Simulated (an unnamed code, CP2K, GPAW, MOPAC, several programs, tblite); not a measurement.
Many methods on one cell: ZnIn₂Te₄ (I-4)

A 7-atom cell of ZnIn₂Te₄ started from a crystallographic database, relaxed with r2SCAN in the unnamed code, was computed with several methods. The symmetry is I-4 (No. 82, tetragonal); a = 6.202 Å, c = 12.488 Å in the conventional setting, 34.31 Å³ an atom. Zn is surrounded by 4 Te at 2.67 Å; In is surrounded by 4 Te at 2.82 Å; Te is surrounded by 1 Zn at 2.67 Å and 2 In at 2.82 Å. The values are computed, spin-unpolarised, and not measurements.

```cif
data_structure
_symmetry_space_group_name_H-M 'P 1'
_symmetry_Int_Tables_number 1
_cell_length_a 7.6301
_cell_length_b 7.6301
_cell_length_c 7.6301
_cell_angle_alpha 132.041
_cell_angle_beta 132.041
_cell_angle_gamma 70.164
_cell_volume 240.16
loop_
_atom_site_label
_atom_site_type_symbol
_atom_site_fract_x
_atom_site_fract_y
_atom_site_fract_z
_atom_site_occupancy
Zn1 Zn 0.00000 0.00000 0.00000 1
In1 In 0.50000 0.50000 0.00000 1
In2 In 0.75000 0.25000 0.50000 1
Te1 Te 0.34747 0.39307 0.47865 1
Te2 Te 0.60693 0.08558 0.95440 1
Te3 Te 0.91442 0.86882 0.52135 1
Te4 Te 0.13118 0.65253 0.04560 1
```

Gaps and times are for a single point on this cell; volume and bulk modulus come from each method's own relaxation or energy curve at fixed shape, which is too stiff where a cell has free coordinates or axes. Times are rough, from shared hosts (Arm Neoverse V2), and each method has its own mesh and cell size. A double dagger marks a value from a curve with shape and coordinates held. A star marks a curve whose lowest point is an end point. PM6 (MOPAC), PM7 (MOPAC), GFN2-xTB (tblite) treat a cluster of cells at its zone centre, which samples few k points: where these miss a band edge, the gap comes out too large for that reason alone. Gaps from k meshes are read at a limited set of points (mesh, symmetry points, PBE's band edges), so each method's own least gap may be somewhat smaller. xTB and the PM methods were fitted mostly to molecules, and can miss a solid's gap by electronvolts. Minimal bases can be far off for gaps. GLLB-SC's gap includes the derivative discontinuity. d marks a direct gap, i an indirect one (no mark: not told apart), a dash a value that wasn't computed or didn't pass its checks.

| method | kind | gap (eV) | own volume (Å³/atom) | bulk modulus (GPa) | atoms computed | processor time |
| --- | --- | --- | --- | --- | --- | --- |
| PM7 (MOPAC) | semi-empirical | 8.39 | 34.52‡ | 103‡ | 56 | – |
| PM6 (MOPAC) | semi-empirical | 4.87 | – | – | 56 | – |
| GFN2-xTB (tblite) | tight binding | 1.80 | 35.02‡ | 43‡ | 56 | – |
| light PBE (260 eV, its own mesh) | light plane-wave | 0.92 d | – | – | 7 | 5.1 s |
| PBE/SZV (CP2K) | small basis | 1.10 d | 37.84*‡ | – | 7 | – |
| PBE | semilocal | 0.94 d | 35.20 | 37‡ | 7 | 56 s |
| PBE/DZVP (CP2K) | small basis | 0.93 d | 35.79‡ | 37‡ | 7 | – |
| GLLB-SC (GPAW) | model potential | 1.63 | – | – | 7 | – |
| r2SCAN | semilocal | 1.36 d | 34.31 | 43‡ | 7 | 120 s |

Against r2SCAN (1.36 eV) the nearest gap at the points sampled is that of PBE/SZV (CP2K) (-0.26 eV) and the farthest that of PM7 (MOPAC) (+7.04 eV). r2SCAN is only a yardstick of convenience: semilocal gaps usually lie below measured ones, which GLLB-SC and hybrids aim to mend.

Volumes against r2SCAN's: PBE +2.6 %.

Runs without a result: GFN1-xTB (tblite) (single point).

Spin-orbit coupling is left out, which matters wherever the heavy atoms make up the band edges.
